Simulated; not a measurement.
## LaRu₂: projected DOS by orbital

```
CELL_PARAMETERS angstrom
0.00000 3.85500 3.85500
3.85500 0.00000 3.85500
3.85500 3.85500 0.00000
ATOMIC_POSITIONS crystal
La 0.50000 0.50000 0.50000
La 0.75000 0.75000 0.75000
Ru 0.12500 0.12500 0.12500
Ru 0.62500 0.12500 0.12500
Ru 0.12500 0.12500 0.62500
Ru 0.12500 0.62500 0.12500
```

Atom numbers follow the list: La1, La2, Ru3, Ru4, Ru5, Ru6.

The cell is COD entry 1523459, as deposited and not checked against the literature; nothing was relaxed.

Spin–orbit coupling is left out, though it moves levels of the heavy atoms by tenths of an eV or more.

Theory: DFT, PBE, all-electron LAPW, scalar-relativistic.

Settings: a Γ-centred 7×7×7 k mesh, Fermi–Dirac smearing of 0.08 eV, basis error target 1 meV/atom, no spin polarisation.

States per eV for one atom of each kind, in 0.4 eV bins named by their centres, from the Fermi level, projected on a minimal set of Löwdin-orthogonalised atomic shells; orbitals are real harmonics on the Cartesian axes, equal curves share a column, and empty bins are left out, as is all above 3.0 eV, near the top of the computed bands.

La1 4f:

```
# E all fz3 fxz2=fyz2 fz(x2-y2) fxyz fx(x2-3y2)=fy(3x2-y2)
-3.9 0.01 0.00 0.00 0.00 0.00 0.00
-3.5 0.03 0.00 0.00 0.00 0.01 0.00
-3.1 0.03 0.00 0.00 0.00 0.01 0.00
-2.7 0.05 0.01 0.01 0.01 0.00 0.01
-2.3 0.06 0.01 0.01 0.01 0.00 0.01
-1.9 0.04 0.00 0.01 0.01 0.01 0.01
-1.5 0.07 0.01 0.01 0.01 0.01 0.01
-1.1 0.08 0.01 0.01 0.01 0.01 0.01
-0.7 0.07 0.01 0.01 0.01 0.00 0.01
-0.3 0.19 0.03 0.03 0.03 0.01 0.03
0.1 0.07 0.02 0.01 0.01 0.00 0.01
0.5 0.06 0.01 0.01 0.01 0.00 0.01
0.9 0.13 0.02 0.02 0.02 0.01 0.02
1.3 0.24 0.04 0.04 0.03 0.02 0.04
1.7 0.24 0.04 0.03 0.03 0.03 0.04
2.1 0.66 0.11 0.10 0.09 0.05 0.10
2.5 1.84 0.25 0.20 0.17 0.57 0.22
2.9 6.22 0.53 0.78 0.93 1.85 0.68
```

La1 5d:

```
# E all dz2=dx2-y2 dxz=dyz=dxy
-5.1 0.01 0.00 0.00
-4.7 0.04 0.00 0.01
-4.3 0.07 0.01 0.02
-3.9 0.35 0.08 0.06
-3.5 0.50 0.12 0.09
-3.1 0.38 0.09 0.07
-2.7 0.54 0.12 0.10
-2.3 0.78 0.23 0.11
-1.9 0.66 0.14 0.13
-1.5 0.68 0.14 0.13
-1.1 0.51 0.13 0.09
-0.7 0.43 0.11 0.07
-0.3 0.48 0.08 0.11
0.1 0.22 0.04 0.04
0.5 0.35 0.07 0.07
0.9 0.53 0.08 0.13
1.3 0.70 0.15 0.13
1.7 0.48 0.11 0.09
2.1 1.29 0.13 0.34
2.5 1.89 0.21 0.49
2.9 1.12 0.22 0.23
```

Ru3 4d:

```
# E all dz2=dx2-y2 dxz=dyz=dxy
-5.5 0.04 0.00 0.01
-5.1 0.11 0.00 0.03
-4.7 0.26 0.01 0.08
-4.3 0.24 0.02 0.07
-3.9 0.72 0.17 0.13
-3.5 1.39 0.41 0.19
-3.1 1.36 0.32 0.24
-2.7 2.52 0.35 0.60
-2.3 2.14 0.35 0.48
-1.9 1.52 0.30 0.31
-1.5 1.74 0.38 0.33
-1.1 1.49 0.32 0.28
-0.7 1.28 0.20 0.29
-0.3 2.87 0.53 0.60
0.1 1.17 0.32 0.18
0.5 1.23 0.41 0.13
0.9 0.63 0.14 0.12
1.3 0.47 0.08 0.10
1.7 0.22 0.03 0.05
2.1 0.54 0.13 0.10
2.5 0.66 0.12 0.14
2.9 0.38 0.04 0.10
```

La1 6s:

```
# E all
-5.5 0.02
-5.1 0.02
-4.7 0.02
-4.3 0.01
-3.9 0.04
-3.5 0.10
-3.1 0.18
-2.7 0.16
-2.3 0.09
-1.9 0.03
-1.5 0.11
-1.1 0.11
-0.7 0.05
-0.3 0.05
0.1 0.01
0.5 0.01
0.9 0.08
1.3 0.21
1.7 0.26
2.1 0.24
2.5 0.03
2.9 0.03
```

Ru3 5s:

```
# E all
-5.5 0.03
-5.1 0.07
-4.7 0.13
-4.3 0.12
-3.9 0.14
-3.5 0.16
-3.1 0.11
-2.7 0.11
-2.3 0.14
-1.9 0.10
-1.5 0.11
-1.1 0.13
-0.7 0.10
-0.3 0.13
0.1 0.05
0.5 0.02
0.9 0.04
1.3 0.03
1.7 0.03
2.1 0.04
2.5 0.04
2.9 0.04
```

Timing: the run behind this (6 atoms in its input) took 2.2 min on 2 threads of Intel Xeon Platinum 8259CL (Skylake/Cascade Lake), with a peak memory of 0.82 GiB. Command: `dft run input.yaml --threads 2 --pin off --max-ram 6144MiB --backend cpu --events-out ev --progress --plain --runs-dir out`. The host was shared with other jobs. The program was a development build.
